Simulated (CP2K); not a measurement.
InTe:

```
Te In
1.0
     4.35578    0.00000    0.00000
     2.17789    3.77221    0.00000
     2.17789    1.25740    3.55648
Te In
1 1
Direct
  0.50000 0.50000 0.50000
  0.00000 0.00000 0.00000
```

Program: CP2K 2026.2. Alike in all runs: task atomic charges; potentials or basis POTENTIAL_UZH Te GTH-PBE-q6, In GTH-PBE-q13; TZVP-MOLOPT-PBE-GTH basis; no spin polarisation; cell as given; k mesh 8 × 8 × 8; smearing fermi-dirac 0.05 eV.

Task: Order these runs on this cell by their pressure, lowest first.
A. level PBE
B. level PBEsol
C. level BLYP

Result: B (1.1 GPa), A (3.4 GPa), C (7.4 GPa).

Caveats: the basis of atomic orbitals isn't converged, which shifts pressures, moduli and gaps; the potentials were made for another functional, which shifts forces and pressure (some runs).

Timing: 3 timed runs behind this (inputs of 2 atoms) took 41 to 45 s of wall time each, on one thread of Arm Neoverse V2. Launch command: `OMP_NUM_THREADS=1 cp2k.psmp -i inte_charges.inp -o inte_charges.out`. The hosts were shared, so the times are rough.
